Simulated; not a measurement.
Input file:

```yaml
crystal:
  lattice:
    - [3.5672203919, 0.0, 0.0]
    - [0.0, 3.5672203919, 0.0]
    - [0.0, 0.0, 3.5672203919]
  atoms:
    - { symbol: Mn, position: [0.0, 0.5, 0.5], spin: 0.64 }
    - { symbol: Mn, position: [0.5, 0.0, 0.5], spin: 0.64 }
    - { symbol: Mn, position: [0.5, 0.5, 0.0], spin: 0.64 }
    - { symbol: Rh, position: [0.0, 0.0, 0.0] }
basis:
  ecutwfc: 420
kpoints:
  mp_grid: { grid: [12, 12, 12] }
hamiltonian:
  xc: pbe
scf:
  occupations: { method: gaussian, width: 0.1 }
output:
  forces: true
  stress: true
  eigenvalues: true
  populations: true
magnetization:
  spin_polarized: true
```

Run as
```bash
dft run input.yaml --threads 1 --pin off --max-ram 2560MiB --backend cpu --events-out ev --progress --plain --runs-dir out
```

Computed with DFT PBE, scalar-relativistic, plane waves, PAW.

From the run's log, abridged (final results; tables in files aren't shown):

```
SCF 2 converged in 2 iterations: F = -18099.163008 eV  dr2 = 4.26e-10
WARN: an SCF from ferrimagnetic starting moments (-2.00, 2.00, 2.00, 0.00 Bohr magnetons, atom by atom) was not made, by what the run has read of turns of its moments that order reads lower: the deck asks for what bars it, or types moments that do (magnetization.spin_polarized, in the input reference, names some of the keys), or the run goes by scf.lower_state_search: light, the default, which as a rule tries one only behind a close that has lost an order of both signs, or on which an open d or half-filled 4f shell of a PAW file has lost a moment that was set nearer to Hund's than to what is left; or, under a Hubbard U, one that names an f shell that the input leaves bare beside given moment ...
SCF converged after 13 iterations
Magnetization: 1.3053 μB (31.6527 up, 30.3473 down)
Absolute magnetization: 1.4310 μB (∫|ρ↑−ρ↓|, with the PAW one-centre terms)
Spin contamination: 0.0454 ħ² per cell (⟨S²⟩ above its minimum at these occupations)
Per-site moments (μB) at R_I (Å): [(0.43876806, 1.04049236), (0.43876806, 1.04049236), (0.43876806, 1.04049236), (-0.03930365, 1.04049236)]
Free energy (F): -18099.163008 eV
Harris-Foulkes:  -18099.163008 eV  (|F-HF|=3.64e-11)
Internal energy: -18099.135816 eV  (E = F + TS)
E sigma→0 (E₀):  -18099.149412 eV
Entropy (-TS):   -0.027193 eV (-6.798 meV/atom)
Fermi energy:    21.361361 eV
--- Per-component energies (eV) ---
  E_band       = -534.601152
  E_kinetic    = 1500.287891
  E_local      = -6198.031877  (includes V_loc(G=0)·N_el)
  E_nonlocal   = 1064.736840
  E_hartree    = 2487.075806
  E_xc         = -570.184933
  E_vxc        = -725.023931  (∫ρ·V_xc dr)
  E_paw        = -7476.506314  (= ΣΔE_a)
  E_vpaw       = -1150.721469  (= ΣTr[D̂ρ^β])
  E_aug_tail   = 0.000839  (compensation charges beyond the density's cutoff)
  E_ewald      = -8906.514068
  E_smearing   = -0.027193  (= −TS)
--- Forces (eV/Å), atoms counted from 1 ---
  atom   1  Mn     0.00000000     0.00000000     0.00000000
  atom   2  Mn     0.00000000     0.00000000     0.00000000
  atom   3  Mn     0.00000000     0.00000000     0.00000000
  atom   4  Rh     0.00000000     0.00000000     0.00000000
--- Stress (GPa, compression-positive) ---
        8.002618       0.000000       0.000000
        0.000000       8.002618       0.000000
        0.000000       0.000000       8.002618
  P = ⅓ Tr σ = 8.0026 GPa (80.026 kbar)
--- Band table (eV; the first three rows and the last of 168) ---
  k-point 0 ↑: bands = ["-58.1630", "-58.0202", "-58.0202", "-57.5872", "-27.0901", "-27.0901", "-27.0901", "-26.8055", "-26.8055", "-26.8055", "-26.6213", "-26.6213", "-26.6213", "-25.4391", "-25.4391", "-25.4391", "12.9234", "15.3102", "15.3102", "16.4171", "16.4171", "16.4171", "16.6419", "19.7036", "19.7036", "19.7036", "21.2852", "21.2852", "22.4717", "22.5400", "22.5400", "23.0713", "23.0713", "23.0713", "23.0924", "23.0924", "23.0924", "24.6863", "24.6863"]
  k-point 1 ↑: bands = ["-58.1604", "-58.0221", "-58.0202", "-57.5879", "-27.0844", "-27.0844", "-27.0813", "-26.8069", "-26.8069", "-26.8061", "-26.6273", "-26.6239", "-26.6239", "-25.4447", "-25.4413", "-25.4413", "13.0221", "15.3654", "15.3751", "16.4527", "16.4675", "16.4675", "16.6907", "19.6485", "19.7393", "19.7393", "21.2256", "21.3044", "22.4137", "22.4634", "22.5031", "22.5758", "22.5758", "22.9936", "22.9936", "23.0715", "23.0926", "24.3127", "25.2573"]
  k-point 2 ↑: bands = ["-58.1528", "-58.0277", "-58.0201", "-57.5899", "-27.0677", "-27.0677", "-27.0558", "-26.8119", "-26.8119", "-26.8076", "-26.6450", "-26.6307", "-26.6307", "-25.4602", "-25.4474", "-25.4474", "13.3119", "15.5226", "15.5568", "16.5563", "16.6170", "16.6170", "16.8315", "19.4919", "19.8421", "19.8421", "21.0518", "21.3604", "21.7327", "21.7327", "22.2162", "22.2434", "22.4299", "22.7505", "22.7505", "23.0719", "23.0929", "23.3928", "26.2951"]
  k-point 83 ↓: bands = ["-57.6321", "-57.5668", "-57.5668", "-57.5668", "-26.7056", "-26.6665", "-26.6665", "-26.6665", "-26.1567", "-26.1567", "-26.1567", "-26.1416", "-26.1416", "-25.4146", "-25.4146", "-25.4146", "15.7597", "15.7597", "15.7597", "16.9522", "18.6197", "18.6197", "19.8401", "19.8401", "19.8401", "20.3214", "20.3214", "20.3214", "21.5983", "21.9451", "21.9451", "21.9451", "22.9417", "22.9417", "23.0872", "23.0872", "23.0872", "23.1379", "23.1379"]
--- Löwdin populations: 4 sites ---
  site symbol q [e]    m [muB]
     0     Mn     14.7879     0.4562
     1     Mn     14.7879     0.4562
     2     Mn     14.7879     0.4562
     3     Rh     16.9985    -0.0443
  spilling = 0.010289 (of n_electrons = 62.000000)
```

Self-consistency was reached.

The state reached may not be the lowest one. The program reads another magnetic order as possibly lower. Only parallel moments were tried here.

Run time: the PBE single point behind this (4 atoms in its input) took 37 s on one thread (processor not recorded). The program was a development build.
